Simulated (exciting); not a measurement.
The system is CsH.

```
CELL_PARAMETERS angstrom
3.81841 0.00000 0.00000
0.00000 3.81841 0.00000
0.00000 0.00000 3.81841
ATOMIC_POSITIONS crystal
Cs 0.00000 0.00000 0.00000
H 0.50000 0.50000 0.50000
```

The cell comes from a database or a generator and needn't be the stable form of this composition.

Base run:

- Program: exciting sodium
- Functional: LDA
- Potentials or basis: all-electron LAPW+lo, shipped species files, valence relativity zora
- rgkmax: 5
- k mesh: 7 × 7 × 7
- Occupations: gaussian, width 0.02 eV
- Spin: no spin polarisation

Its results: band gap on the k mesh 2.75 eV, indirect (least direct gap 2.87 eV).

Problem. The run is repeated on the same cell with these changes: functional from LDA to RPBE; occupations from gaussian, width 0.02 eV to gaussian, width 0.05 eV. What comes out?

Solution. Band gap on the k mesh 3.28 eV, indirect (least direct gap 3.34 eV).

Caveats: this treatment of relativity tilts energy against volume in heavier elements, by up to 2 % in the volume; spin-orbit coupling is left out, which moves the levels of the heavy elements; an odd mesh through Γ misses points on the zone boundary, where band edges often lie.

Wall times with 2 atoms in the input: LDA single point, 2.3 min; RPBE single point, 4.4 min. They ran on one thread of Arm Neoverse V1. Launch command: `OMP_NUM_THREADS=1 exciting_smp`. Each time covers all that its run computed. The hosts were shared, so the times are rough.
